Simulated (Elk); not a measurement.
NiO in Elk: the effect of Hubbard term

The system is NiO.

```
Ni O
1.0
     0.00000    2.08590    2.08590
     2.08590    0.00000    2.08590
     2.08590    2.08590    0.00000
Ni O
1 1
Direct
  0.00000 0.00000 0.00000
  0.50000 0.50000 0.50000
```

Alike in all runs:

* Program: Elk 11.2.3 (patched build)
* Task: density of states
* Functional: PBEsol
* Potentials or basis: APW+lo
* rgkmax: 8
* k mesh: 8 × 8 × 8
* Occupations: fermi-dirac, width 0.05 eV
* Spin: collinear spin, ferromagnetic start
* Seed fields in the spheres: [1.0, 0.0] a.u.
* Double counting (1 fully localised limit, 2 around mean field): FLL
* tasks: [0, 10]
* Muffin-tin radii: O 1.57, Ni 2.1 bohr
* gmaxvr: 14
* lmaxapw: 9
* lmaxo: 8
* nrmtscf: 1.5

| Hubbard term | gap on the mesh (eV) |
| --- | --- |
| none | ? |
| Ni d U = 2 eV | 0.16 |
| Ni d U = 4 eV | 1.24 |
| Ni d U = 6 eV | 2.26 |

Question: What does the run with Hubbard term none give?

Answer: gap on the mesh none.

Caveats: no other magnetic states were tried; a cell with one magnetic atom can't hold antiferromagnetic order, which such compounds often take; some core charge leaks from the spheres; the moments came out against the seed fields (some runs); their overall sign has no meaning (some runs); semilocal functionals often make such compounds metallic where correlation or magnetic order opens a gap, which also shifts bond lengths (some runs).

A k mesh can miss the band edges.

A gap of «none» marks a metal or a gap under the smearing width.

Runs at the PBE level aren't shown here.

Run times: 4 timed runs behind this (inputs of 2 atoms) took 89 s to 1.9 min of wall time each, on 2 threads of Arm Neoverse V1. Launch command: `OMP_NUM_THREADS=2 elk`. The hosts were shared with other jobs.
